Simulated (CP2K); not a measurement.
The system is B2W.

```
W B
1.0
     3.02000    0.00000    0.00000
    -1.51000    2.61540    0.00000
     0.00000    0.00000    3.05000
W B
1 2
Direct
  0.00000 0.00000 0.00000
  0.66667 0.33333 0.50000
  0.33333 0.66667 0.50000
```

Base run:

```yaml
Program: CP2K 2026.2
Functional: PBE
Potentials_or_basis: POTENTIAL_UZH W GTH-PBE-q14, B GTH-PBE-q3; ccGRB-D basis
Density_cutoff: 6123 eV
k_mesh: 10 × 10 × 9
Occupations: fermi-dirac, width 0.05 eV
Spin: no spin polarisation
```

Its results: band gap on the k mesh none (metal or under the smearing width); pressure 35.5 GPa.

Q: The run is repeated on the same cell with these changes: potentials or basis from POTENTIAL_UZH W GTH-PBE-q14, B GTH-PBE-q3; ccGRB-D basis to POTENTIAL_UZH W GTH-PBE-q14, B GTH-PBE-q3; DZVP-MOLOPT-PBE-GTH basis; basis sets from W ccGRB-D-q14, B ccGRB-D-q3 to W DZVP-MOLOPT-PBE-GTH-q14, B DZVP-MOLOPT-PBE-GTH-q3. What comes out?

A: Band gap on the k mesh none (metal or under the smearing width); pressure 33.7 GPa.

Caveats: the pressure on the cell as given is tens of GPa; the basis of atomic orbitals isn't converged, which shifts pressures, moduli and gaps.

Time and hardware: of two timed runs behind this (PBE single point; inputs of 3 atoms), the shorter took 62 s of wall time and the longer 1.7 min, on one thread of Arm Neoverse V1. Launch command: `OMP_NUM_THREADS=1 cp2k.psmp -i b2w_scf.inp -o b2w_scf.out`. The hosts were shared, so the times are rough.
